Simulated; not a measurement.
**Mn on a K site in KF**

The calculation used DFT PBE, scalar-relativistic, plane waves, PAW. Settings: 420 eV cutoff, 2×2×2 k-mesh, shifted by half a step, Gaussian smearing of 0.01 eV, collinear spin.

Host crystal, relaxed:

```cif
data_structure
_symmetry_space_group_name_H-M 'P 1'
_symmetry_Int_Tables_number 1
_cell_length_a 3.8330
_cell_length_b 3.8330
_cell_length_c 3.8330
_cell_angle_alpha 60.000
_cell_angle_beta 60.000
_cell_angle_gamma 60.000
_cell_volume 39.82
loop_
_atom_site_label
_atom_site_type_symbol
_atom_site_fract_x
_atom_site_fract_y
_atom_site_fract_z
_atom_site_occupancy
K1 K 0.00000 0.00000 0.00000 1
F1 F 0.50000 0.50000 0.50000 1
```

Supercell of 32 atoms, rows in host cell vectors: -3 1 1; 1 1 -3; 1 -3 1. Atoms relax at the host's cell, keeping the symmetry that the supercell leaves at the site. The cell is small, so energies carry finite-size errors of tenths of an eV. The host's Kohn–Sham gap is 5.96 eV.

Defect: Mn on a K site, charge 0.

Command:

```bash
dft run input.yaml --threads 4 --pin off --max-ram 6144MiB --backend cpu --events-out ev --progress --plain --runs-dir out
```

The input:

```yaml
crystal:
  lattice:
    - [5.4206645416, -5.4206645416, -5.4206645416]
    - [-5.4206645416, -5.4206645416, 5.4206645416]
    - [-5.4206645416, 5.4206645416, -5.4206645416]
  atoms:
    - { symbol: Mn, position: [0.25, 0.75, 0.0], spin: 4.0 }
    - { symbol: K, position: [0.25, 1.0, 0.75] }
    - { symbol: K, position: [0.25, 0.25, 0.5] }
    - { symbol: K, position: [0.0, 0.75, 0.25] }
    - { symbol: K, position: [0.25, 0.5, 0.25] }
    - { symbol: K, position: [1.0, 1.0, 1.0] }
    - { symbol: K, position: [0.0, 0.25, 0.75] }
    - { symbol: K, position: [0.75, 0.75, 0.5] }
    - { symbol: K, position: [0.0, 0.5, 0.5] }
    - { symbol: K, position: [0.75, 1.0, 0.25] }
    - { symbol: K, position: [0.75, 0.25, 0.0] }
    - { symbol: K, position: [0.5, 0.75, 0.75] }
    - { symbol: K, position: [0.75, 0.5, 0.75] }
    - { symbol: K, position: [0.5, 1.0, 0.5] }
    - { symbol: K, position: [0.5, 0.25, 0.25] }
    - { symbol: K, position: [0.5, 0.5, 0.0] }
    - { symbol: F, position: [0.25, 0.5, 0.75] }
    - { symbol: F, position: [0.25, 0.75, 0.5] }
    - { symbol: F, position: [0.25, 0.0, 0.25] }
    - { symbol: F, position: [0.0, 0.5, 0.0] }
    - { symbol: F, position: [0.25, 0.25, 0.0] }
    - { symbol: F, position: [0.0, 0.75, 0.75] }
    - { symbol: F, position: [0.0, 0.0, 0.5] }
    - { symbol: F, position: [0.75, 0.5, 0.25] }
    - { symbol: F, position: [0.0, 0.25, 0.25] }
    - { symbol: F, position: [0.75, 0.75, 0.0] }
    - { symbol: F, position: [0.75, 0.0, 0.75] }
    - { symbol: F, position: [0.5, 0.5, 0.5] }
    - { symbol: F, position: [0.75, 0.25, 0.5] }
    - { symbol: F, position: [0.5, 0.75, 0.25] }
    - { symbol: F, position: [0.5, 0.0, 0.0] }
    - { symbol: F, position: [0.5, 0.25, 0.75] }
  host:
    lattice:
      - [0.0, 2.7103322708, 2.7103322708]
      - [2.7103322708, 0.0, 2.7103322708]
      - [2.7103322708, 2.7103322708, 0.0]
    atoms:
      - { symbol: K, position: [0.0, 0.0, 0.0] }
      - { symbol: F, position: [0.5, 0.5, 0.5] }
basis:
  ecutwfc: 420
  xc_grid: 2
kpoints:
  mp_grid: { grid: [2, 2, 2], shift: [0.5, 0.5, 0.5] }
hamiltonian:
  xc: pbe
scf:
  occupations: { method: gaussian, width: 0.01 }
output:
  forces: true
  stress: false
  eigenvalues: true
  populations: true
  charged_corrections:
    defect_position: [0.25, 0.75, 0.0]
    epsilon: [[6.5394, 0.0, 0.0], [0.0, 6.5394, 0.0], [0.0, 0.0, 6.5394]]
magnetization:
  spin_polarized: true
relax:
  adjacent_minimum: "off"
  f_tol: 0.025
  max_steps: 45
```

From the output:

```
Warning: RAYON_NUM_THREADS=4 ignored (pool sized by the plan → 4); use --threads N
Crystal: 32 atoms, lattice volume = 637.115 Å³
Basis set: ecut = 420 eV, 12527 PW (Γ), exchange–correlation on 128×128×128 points (8 copies of the dense FFT grid, shifted against one another)
Bands: 165, of which v1, the nominal top of the filled ones, is band 131 counted from 1 (130 counted from 0)
Symmetry: 48 space group operations
Space group: Im-3m (ITA 229), of the structure as read, at distance tolerance 8.6e-5 Å
k-points: 2 of 8
relax step   1: F+E_penalty+E_count = -39937.08249223 eV  Δ(F+E_penalty+E_count) = +0.000e0 eV  max|allowed force component| = 2.161e-1 eV/Å  Δτ_max = 0.0000 Å
relax step   2: F+E_penalty+E_count = -39937.13996573 eV  Δ(F+E_penalty+E_count) = -5.747e-2 eV  max|allowed force component| = 5.678e-2 eV/Å  Δτ_max = 0.1214 Å
relax step   3: F+E_penalty+E_count = -39937.14056816 eV  Δ(F+E_penalty+E_count) = -6.024e-4 eV  max|allowed force component| = 4.094e-2 eV/Å  Δτ_max = 0.0228 Å
relax step   4: F+E_penalty+E_count = -39937.14588045 eV  Δ(F+E_penalty+E_count) = -5.312e-3 eV  max|allowed force component| = 1.238e-4 eV/Å  Δτ_max = 0.0153 Å
SCF converged after 8 iterations
Free energy (F): -39937.145880 eV
E sigma→0 (E₀):  -39937.145880 eV
Fermi energy:    5.905804 eV
```

The relaxation gained 0.06 eV in 4 steps. Time: 62 s on 4 threads of Arm Neoverse V1 (shared host), peak memory 2.1 GiB.